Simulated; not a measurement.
**Two inputs for Ba₃V₂O₈**

Cell: a COD entry, taken as it stands.

```yaml
crystal:
  lattice:
    - [2.89534, 1.67162, 7.10700]
    - [-2.89534, 1.67162, 7.10700]
    - [0.00000, -3.34325, 7.10700]
  atoms:
    - { symbol: Ba, position: [0.00000, 0.00000, 0.00000] }
    - { symbol: Ba, position: [0.20530, 0.20530, 0.20530] }
    - { symbol: Ba, position: [0.79470, 0.79470, 0.79470] }
    - { symbol: V, position: [0.40760, 0.40760, 0.40760] }
    - { symbol: V, position: [0.59240, 0.59240, 0.59240] }
    - { symbol: O, position: [0.32800, 0.32800, 0.32800] }
    - { symbol: O, position: [0.67200, 0.67200, 0.67200] }
    - { symbol: O, position: [0.72640, 0.23980, 0.72640] }
    - { symbol: O, position: [0.72640, 0.72640, 0.23980] }
    - { symbol: O, position: [0.23980, 0.72640, 0.72640] }
    - { symbol: O, position: [0.27360, 0.76020, 0.27360] }
    - { symbol: O, position: [0.76020, 0.27360, 0.27360] }
    - { symbol: O, position: [0.27360, 0.27360, 0.76020] }
```

Atoms are numbered from 1 in the order listed; like atoms form one site, named after its first atom.

Reference run. Computed with an electronic-structure code: DFT, PBE, plane waves and PAW, scalar-relativistic, 420 eV cutoff, Γ-centred 4×4×4 k-points, Fermi–Dirac smearing 0.02 eV.

(1) The input is changed as follows: `hamiltonian.hubbard`: not typed → {sites: [{species: V, l: d, u_eff: 1.0}], double_counting: fll}; `scf.initial_density.chi_scale`: not typed → 0.0; `magnetization`: not typed → {spin_polarized: true}. What happens to V_zz (10²¹ V/m²) and η?

## Answers

(1) 

```tsv
site	atom	V_zz reference	η reference	V_zz changed	η changed
Ba1	1	-19.87	0.00	-19.96	0.00
Ba2	2	-9.65	0.00	-9.67	0.00
V	4	-1.74	0.00	-1.76	0.00
O6	6	0.36	0.00	0.46	0.00
O8	8	-1.98	0.20	-2.00	0.28
```

The largest change of V_zz is on O6, from 0.36 to 0.46. In per cent, |V_zz| changes by 0 on Ba, +2 on V, +1 on O (all sites that start above 0.5). SCF iterations: 6 and 15. New warnings: no starting moments.

On the reference run: The largest force is 0.8 eV/Å, so the atoms aren't at the calculated equilibrium and relaxing them would move these values. Without spin–orbit coupling (the program notes it for Ba) the gradients can shift by some per cent, and by up to a factor of two, as the program warns.

Run times: of two timed runs behind this (inputs of 13 atoms), the shorter took 14 s of wall time and the longer 31 s, on one thread of Intel Xeon Platinum 8488C (Sapphire Rapids). Launch command: `dft run input.yaml --threads 1 --pin off --max-ram 2560MiB --backend cpu --events-out ev --progress --plain --runs-dir out`. The hosts were shared, and the program was a development build.
